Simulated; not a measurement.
# TaRu: further runs on the relaxed cell

The task here is to estimate one member of a computed series from the others.

Computed with an electronic-structure code (DFT PBEsol, scalar-relativistic, plane waves, PAW, unless a step's input says otherwise).

1 further run of the same task is left out (set aside as unsound or not needed).

### The starting structure

The structure is tetragonal, space group P4/mmm (No. 123). Conventional cell: a = 3.023 Å, b = 3.023 Å, c = 3.387 Å, α = 90.00°, β = 90.00°, γ = 90.00°. Around Ta (site symmetry 4/mmm) lie 8 Ru at 2.73 Å and 4 Ta at 3.02 Å. Ru (site symmetry 4/mmm) has 8 Ta at 2.73 Å and 4 Ru at 3.02 Å as nearest neighbours.

Coordinates:

```cif
data_structure
_symmetry_space_group_name_H-M 'P4/mmm'
_symmetry_Int_Tables_number 123
_cell_length_a 3.0235
_cell_length_b 3.0235
_cell_length_c 3.3872
_cell_angle_alpha 90.000
_cell_angle_beta 90.000
_cell_angle_gamma 90.000
_cell_volume 30.96
loop_
_atom_site_label
_atom_site_type_symbol
_atom_site_symmetry_multiplicity
_atom_site_Wyckoff_symbol
_atom_site_fract_x
_atom_site_fract_y
_atom_site_fract_z
_atom_site_occupancy
Ta1 Ta 1 d 0.50000 0.50000 0.50000 1
Ru1 Ru 1 a 0.00000 0.00000 0.00000 1
```

It is the result of an earlier relaxation at this level (volume 15.48 Å³/atom; gap on the mesh: none (metal)).

The first run:

input.yaml reads:

```yaml
crystal:
  lattice:
    - [3.0234565506, 0.0, 0.0]
    - [0.0, 3.0234565506, 0.0]
    - [0.0, 0.0, 3.3872292742]
  atoms:
    - { symbol: Ta, position: [0.5, 0.5, 0.5] }
    - { symbol: Ru, position: [0.0, 0.0, 0.0] }
basis:
  ecutwfc: 420
kpoints:
  mp_grid: { grid: [14, 14, 12] }
  band_path:
    path:
      - [[0.0, 0.0, 0.0], [0.0, 0.5, 0.0], [0.5, 0.5, 0.0], [0.0, 0.0, 0.0], [0.0, 0.0, 0.5], [0.0, 0.5, 0.5], [0.5, 0.5, 0.5], [0.0, 0.0, 0.5]]
      - [[0.0, 0.5, 0.0], [0.0, 0.5, 0.5]]
      - [[0.5, 0.5, 0.0], [0.5, 0.5, 0.5]]
    npoints: 14
hamiltonian:
  xc: pbesol
scf:
  occupations: { method: gaussian, width: 0.1 }
  n_extra_bands: 6
output:
  forces: true
  stress: true
  eigenvalues: true
  populations: true
  dos: { projected: true, de: 0.02, nscf_kmesh: { grid: [21, 21, 18] } }
  bader: true
  write_density: true
  write_potential: true
  elf: true
  volumetric_format: npy
```

Launch:

```
> dft run input.yaml --threads 1 --pin off --max-ram 2560MiB --backend cpu --events-out ev --progress --plain --runs-dir out
```

Among the steps run: Bands, states and charges; Point at V/V0 = 0.97; The cell scaled to 1.03 of its volume; The cell scaled to 0.94 of its volume; Volume × 1.06.

One of the session's tables, all rows but one given; the rest of the session is left out.

It belongs to the step «Equation of state». 

```
volume (Å³/atom)  energy above the lowest point (meV/atom)  pressure (GPa)
          14.553                                      53.0           19.40
          15.017                                      12.5            8.93
          15.482                                       0.0            0.01
          15.946                                         ?               ?
          16.411                                      43.2          -14.06
```

**Question.** Estimate the row for volume (Å³/atom) = 15.946.

Worked estimate for «energy above the lowest point (meV/atom)». A straight line through the neighbours (15.482, 0.0) and (16.411, 43.2) gives 0.0 + (43.2 − 0.0) × (15.946 − 15.482) / (16.411 − 15.482) = 21.6; a parabola fitted to 3 rows on both sides gives 10.2.

The run gave: energy above the lowest point (meV/atom): 11.4; pressure (GPa): -7.58. In «energy above the lowest point (meV/atom)» the line misses by +10.2 and the parabola by -1.2.

Wall time of the runs with 2 atoms in the input, where recorded: PBEsol fixed-volume relaxation (4 runs), 15 to 33 s each on one thread of Intel Xeon Platinum 8488C (Sapphire Rapids); PBEsol single point, 42 s on one thread of Intel Xeon Platinum 8488C (Sapphire Rapids); PBEsol cell relaxation, 78 s on one thread of Arm Neoverse N1. Each time covers all that its run computed. The hosts were shared, and the program was a development build.
